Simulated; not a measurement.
**Piezoelectric tensor of BP at 22 GPa (stress–strain coefficients)**

Computed with an electronic-structure code, DFT PBE, scalar-relativistic, plane waves, PAW. Settings: 420 eV plane-wave cutoff, Γ-centred 12×12×8 mesh, fixed occupations. No spin polarisation.

The cell, relaxed at 22 GPa:
```
CELL_PARAMETERS angstrom
3.08290 0.00000 0.00000
-1.54145 2.66987 0.00000
0.00000 0.00000 5.11987
ATOMIC_POSITIONS crystal
B 0.66667 0.33333 0.50076
B 0.33333 0.66667 0.00076
P 0.66667 0.33333 0.87424
P 0.33333 0.66667 0.37424
```

Other phases may be more stable at this pressure. The bands were filled as in an insulator; under compression the gap may have closed between mesh points.

Problem. Give the relaxed-ion proper piezoelectric stress tensor e_iJ (C/m², Voigt columns xx yy zz yz xz xy).

Solution.
```
x    0.000  0.000  0.000  0.000  0.145  0.000
y    0.000  0.000  0.000  0.145  0.000  0.000
z    0.188  0.188 -0.393  0.000  0.000  0.000
```
Signs follow the orientation of the cell as given.

Problem. With the elastic constants (GPa, Voigt order)
```
521.3 120.0  73.6   0.0   0.0   0.0
120.0 521.3  73.6   0.0   0.0   0.0
 73.6  73.6 594.1   0.0   0.0   0.0
  0.0   0.0   0.0 145.6   0.0   0.0
  0.0   0.0   0.0   0.0 145.6   0.0
  0.0   0.0   0.0   0.0   0.0 200.7
```
find the strain coefficients d = e·C⁻¹ (pC/N).

Solution.
```
x    0.00  0.00  0.00  0.00  1.00  0.00
y    0.00  0.00  0.00  1.00  0.00  0.00
z    0.38  0.38 -0.76  0.00  0.00  0.00
```

This wurtzite form isn't the usual stable structure of the compound at low pressure.

Cost: 1 run of about 2.1 core-minutes, on AMD EPYC 9R45 (Zen 5) (shared hosts).